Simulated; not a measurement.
**Work and stress of cleavage in CdTe**

Level of theory: DFT PBE, scalar-relativistic, plane waves, PAW. The runs took a 420 eV cutoff, a Γ-centred 7×5×3 mesh and Gaussian smearing (0.05 eV). No spin polarisation. Energies are free energies at this smearing, counted from the undisturbed cell; pressure is positive in compression.

The undisturbed cell (as given, not relaxed at this level; it stands at -0.2 GPa; this form isn't the usual structure):

```
CELL_PARAMETERS angstrom
-2.36054 -4.03615 0.00000
0.00000 0.00000 -7.63690
9.44216 -8.07230 0.00000
ATOMIC_POSITIONS crystal
Cd 0.13130 0.00017 0.11617
Cd 0.46463 0.00017 0.44951
Cd 0.79796 0.00017 0.78284
Cd 0.20204 0.50017 0.88386
Cd 0.53537 0.50017 0.21719
Cd 0.86870 0.50017 0.55053
Te 0.24292 0.12483 0.89408
Te 0.57625 0.12483 0.22741
Te 0.90959 0.12483 0.56075
Te 0.09041 0.62483 0.10595
Te 0.42375 0.62483 0.43929
Te 0.75708 0.62483 0.77262
```

The cut lies on the cell's a–b face, a (1 1 0) plane (indices in the standard cell, whose axes needn't be the Cartesian ones shown) of area 35.71 Å², between layers 2.59 Å apart. Vector c is lengthened by d along the normal with the atoms' Cartesian places fixed: one unrelaxed cut a cell. The traction is positive where the two halves pull on each other.

| d (Å) | energy (J/m²) | traction (GPa) |
| --- | --- | --- |
| -0.30 | 0.176 | -14.36 |
| -0.15 | 0.034 | -5.26 |
| 0.00 | 0.000 | 0.18 |
| 0.25 | 0.067 | 4.39 |
| 0.50 | 0.193 | 5.36 |
| 0.75 | 0.323 | 4.92 |
| 1.00 | 0.435 | 3.98 |
| 1.50 | 0.586 | 2.15 |
| 2.00 | 0.662 | 1.04 |
| 3.00 | 0.717 | 0.26 |
| 4.50 | 0.735 | 0.05 |
| 6.00 | 0.739 | 0.01 |

Task: What are the work of separation and the cleavage stress, and do they fit the universal binding curve?

Result: The energy levels off near W ≈ 0.739 J/m² (the traction is down to 0.01 GPa), the energy of the two unrelaxed faces, 0.370 J/m² each on average. The largest sampled traction is 5.36 GPa at d = 0.50 Å, and a parabola through it and its two neighbours peaks at σ_max ≈ 5.38 GPa, d ≈ 0.55 Å. The curve E = W[1 − (1 + d/ℓ)exp(−d/ℓ)] peaks in traction at d = ℓ with σ_max = W/(eℓ); with 1 J/m² per Å = 10 GPa this W and σ_max give ℓ = 0.51 Å. A parabola through that curve at the same three d peaks at 0.54 Å, against 0.55 Å here, a fair fit. Real crystals break at far lower stress, because cracks concentrate it, and on the plane of lowest W, which needn't be this one.

The cut is rigid; relaxing the faces lowers these energies and usually the stresses.

Cost: 12 runs of about 32 core-minutes in all, on Intel Xeon Platinum 8375C (Ice Lake) (shared hosts).